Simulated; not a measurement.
Here is a calculation.

File input.yaml:

```yaml
crystal:
  lattice:
    - [0.0, 2.648456, 2.648456]
    - [2.648456, 0.0, 2.648456]
    - [2.648456, 2.648456, 0.0]
  atoms:
    - { symbol: As, position: [0.0, 0.0, 0.0] }
    - { symbol: Al, position: [0.5, 0.5, 0.5] }
hamiltonian:
  xc: rpbe
  pseudopotentials: { kind: paw }
  dispersion: d3bj
kpoints:
  mp_grid: { grid: [9, 9, 9] }
scf:
  occupations: { method: fermi_dirac, width: 0.05 }
output:
  forces: true
  stress: true
  eigenvalues: true
relax:
  f_tol: 0.01
  max_steps: 40
  cell: { stress_tol: 0.05 }
```

Potentials or basis: built-in PAW.

The run is started by

```bash
$ dft run input.yaml --threads 2 --pin off --max-ram 5632MiB --backend cpu --events-out ev --progress --plain --runs-dir out
```

Problem. Estimate the relaxed cell.

Solution. a = 3.510 Å, b = 3.510 Å, c = 3.510 Å, α = 60.00°, β = 60.00°, γ = 60.00°.

Problem. Estimate the band gap on the k mesh.

Solution. None (metal or under the smearing width).

Problem. Predict the relaxed volume.

Solution. 15.29 Å³/atom.

Problem. What does it give for the space group after relaxing (to 0.05 Å)?

Solution. Fm-3m (No. 225).

The path:
| step | energy change (eV) | largest force (eV/Å) | volume (Å³) |
| --- | --- | --- | --- |
| 1 | 0.0000 | 0.0000 | 37.15 |
| 2 | -0.3905 | 0.0000 | 31.98 |
| 3 | -0.4118 | 0.0000 | 30.05 |
| 4 | -0.4155 | 0.0000 | 30.61 |
| 5 | -0.4155 | 0.0000 | 30.57 |
| 6 | -0.4147 | 0.0000 | 30.57 |

Caveat: the volume moved by over 15 %; the plane-wave basis is chosen anew once the cell has moved, so the energies of steps on either side of that aren't comparable; pairwise dispersion overbinds metals, which lowers pressure and volume; the PAW data sets come from PBE, with cores solved anew for the run's functional, which leaves a small shift of forces and pressure.

The RPBE+D3(BJ) cell relaxation behind this (2 atoms in its input) took 4.2 s on 2 threads of Arm Neoverse V1, with a peak memory of 0.31 GiB. The host was shared, so the time is rough. The program was a development build.
